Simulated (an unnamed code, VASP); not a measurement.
**GaSe in VASP and in the unnamed code**

Contents of POSCAR:

```
GaSe
1.0
    1.8870902652      1.0895120726      8.7046986292
   -1.8870902652      1.0895120726      8.7046986292
    0.0000000000     -2.1790241452      8.7046986292
Ga Se
2 2
Direct
    0.9531865600      0.9531865600      0.9531865600
    0.0464604800      0.0464604800      0.0464604800
    0.2423276300      0.2423276300      0.2423276300
    0.4240253300      0.4240253300      0.4240253300
```

Contents of INCAR.step1:

```
SYSTEM = GaSe
PREC     = Accurate       ! precision mode
ENCUT    = 520            ! plane-wave cutoff, eV
ISMEAR   = 0              ! smearing method
SIGMA    = 0.02           ! smearing width, eV
LREAL    = .FALSE.        ! projectors in reciprocal space
LASPH    = .TRUE.         ! aspherical terms in the spheres
NELM     = 100            ! most SCF steps
NBANDS   = 27             ! bands
GGA      = PE             ! functional
ALGO     = Normal         ! electronic algorithm
EDIFF    = 1E-4           ! SCF threshold, eV
LWAVE    = .TRUE.         ! write WAVECAR
LCHARG   = .FALSE.        ! write CHGCAR
```

The input INCAR.step2:

```
SYSTEM = GaSe
PREC     = Accurate       ! precision mode
ENCUT    = 520            ! plane-wave cutoff, eV
EDIFF    = 1E-7           ! SCF threshold, eV
ISMEAR   = 0              ! smearing method
SIGMA    = 0.02           ! smearing width, eV
LREAL    = .FALSE.        ! projectors in reciprocal space
LASPH    = .TRUE.         ! aspherical terms in the spheres
NELM     = 100            ! most SCF steps
ALGO     = Normal         ! electronic algorithm
ISIF     = 2              ! what is computed and relaxed
LWAVE    = .FALSE.        ! write WAVECAR
LCHARG   = .FALSE.        ! write CHGCAR
METAGGA  = R2SCAN         ! meta-GGA
LMIXTAU  = .TRUE.       
NBANDS   = 27             ! bands
ISTART   = 1
```

Contents of KPOINTS:

```
Automatic mesh
0
G
  6 6 6
  0 0 0
```

Input for the unnamed code:

```yaml
crystal:
  lattice:
    - [1.8870902652, 1.0895120726, 8.7046986292]
    - [-1.8870902652, 1.0895120726, 8.7046986292]
    - [0.0, -2.1790241452, 8.7046986292]
  atoms:
    - { symbol: Ga, position: [0.95318656, 0.95318656, 0.95318656] }
    - { symbol: Ga, position: [0.04646048, 0.04646048, 0.04646048] }
    - { symbol: Se, position: [0.24232763, 0.24232763, 0.24232763] }
    - { symbol: Se, position: [0.42402533, 0.42402533, 0.42402533] }
basis:
  ecutwfc: 500
kpoints:
  mp_grid: { grid: [6, 6, 6] }
hamiltonian:
  xc: r2scan
scf:
  occupations: { method: gaussian, width: 0.02 }
output:
  forces: true
  stress: true
  eigenvalues: true
```

Alike in both runs: task single point; functional r2SCAN; k mesh 6 × 6 × 6; occupations gaussian, width 0.02 eV; no spin polarisation.

|  | VASP | unnamed code |
| --- | --- | --- |
| version | VASP 6.6.1 | unnamed code |
| potentials or method | VASP PAW PBE potentials, release 64 (Ga_d, Se) | scalar-relativistic, plane waves, PAW |
| plane-wave cutoff (eV) | 520 | 500 |
| valence electrons in the cell | 38 | 58 |

|  | VASP | unnamed code | unnamed code less VASP |
| --- | --- | --- | --- |
| gap on the k mesh at the Fermi level (eV) | 1.80 | 1.82 | +0.026 |
| least direct gap on the mesh (eV) | 1.80 | 1.82 | +0.026 |
| pressure (GPa) | -0.1 | -0.1 | -0.08 |
| rms of the force components (eV/Å) | 0.015 | 0.020 | +0.0049 |

Atom by atom the forces differ by 0.011 eV/Å (rms over components). With one functional, cell and mesh, what is left measures potentials, basis and numerics. The two sets of potentials don't hold the same shells in valence.

Caveats: the PAW data sets were made with another functional, which shifts forces and pressure a little (VASP). r2SCAN opens gaps a little over a GGA but as a rule still falls short of measured ones. A k mesh can miss the band edges.
